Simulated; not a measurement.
LDA, PBE, PBEsol and r²SCAN on BePd

```
Be Pd
1.0
     2.81300    0.00000    0.00000
     0.00000    2.81300    0.00000
     0.00000    0.00000    2.81300
Be Pd
1 1
Cartesian
  0.0000 0.0000 0.0000
  1.4065 1.4065 1.4065
```

Atom numbers follow the list: Be1, Pd2.

The cell is COD entry 9008808, as deposited and not checked against the literature; nothing was relaxed.

Spin polarisation is left out, and whether a magnetic state lies lower isn't shown here.

One fixed cell is solved with several functionals by frozen-core PAW, scalar-relativistically. A positive pressure means that the functional wants a larger cell.

The PAW files were made with PBE; their cores are remade for each functional.

Sampling and basis: a Γ-centred 14×14×14 k mesh, Fermi–Dirac smearing of 0.03 eV, cutoff 420 eV, no spin polarisation.

Cutoffs: PBE 420 eV, LDA 420 eV, PBEsol 420 eV, r²SCAN 500 eV.

| setting | P (GPa) | lowest level at Γ above −25 eV, from the valence-band top or, without a gap, the Fermi level (eV) |
| --- | --- | --- |
| PBE | ? | -9.66 |
| LDA | ? | -9.63 |
| PBEsol | -3.04 | -9.69 |
| r²SCAN | -0.16 | -10.23 |

Task: Fill in "P (GPa)" for the row "PBE".

Result: 3.01.

Task: Give the missing entry: row "LDA", column "P (GPa)".

Result: -8.11.

Run times: 4 timed runs behind this (inputs of 2 atoms) needed 3.7 to 10 s of wall time each, on one thread (processor not recorded). The program was a development build.
